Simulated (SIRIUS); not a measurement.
A run of SIRIUS 7.10.0:

Contents of sirius.json:

```json
{
  "control": {
    "processing_unit": "cpu",
    "verbosity": 2,
    "num_bands_to_print": 16,
    "print_forces": true,
    "print_stress": true
  },
  "parameters": {
    "electronic_structure_method": "pseudopotential",
    "xc_functionals": ["XC_GGA_X_PBE_SOL", "XC_GGA_C_PBE_SOL"],
    "gk_cutoff": 8.2,
    "pw_cutoff": 16.4,
    "ngridk": [9, 9, 9],
    "shiftk": [0, 0, 0],
    "smearing": "fermi_dirac",
    "smearing_width": 0.0018374661,
    "num_bands": 16,
    "num_mag_dims": 0,
    "num_dft_iter": 100,
    "energy_tol": 1e-08,
    "density_tol": 1e-06
  },
  "iterative_solver": {
    "type": "davidson",
    "min_tolerance": 1e-09,
    "tolerance_scale": [0.1, 0.25]
  },
  "mixer": {
    "type": "anderson",
    "beta": 0.7,
    "max_history": 8
  },
  "settings": {
    "tol_ne": 1e-10,
    "pseudo_grid_cutoff": 6.5
  },
  "unit_cell": {
    "lattice_vectors": [
      [0.0, 0.707106781187, 0.707106781187],
      [0.707106781187, 0.0, 0.707106781187],
      [0.707106781187, 0.707106781187, 0.0]
    ],
    "lattice_vectors_scale": 7.0152503259,
    "atom_coordinate_units": "lattice",
    "atom_types": ["Zr", "S"],
    "atom_files": {
      "S": "S.json",
      "Zr": "Zr.json"
    },
    "atoms": {
      "Zr": [
        [0.005833, 0.014838, -0.014813]
      ],
      "S": [
        [0.502199, 0.492595, 0.49429]
      ]
    }
  }
}
```

Potentials or basis: PseudoDojo 0.4.1 PBEsol standard (scalar relativistic).

Run with:

```console
$ upf_to_json S.upf
$ upf_to_json Zr.upf
$ OMP_NUM_THREADS=1 sirius.scf --input=sirius.json --output=out.json --task=0
```

Hardware: 1 thread of Arm Neoverse V2, with other jobs on the host.

How long does it take, and how much memory?

Wall time 4.3 min on 1 thread of Arm Neoverse V2, with other jobs on the host, peak memory 1.6 GiB. Counts: scf iterations 11, k points 365, plane waves 2229, bands 16.
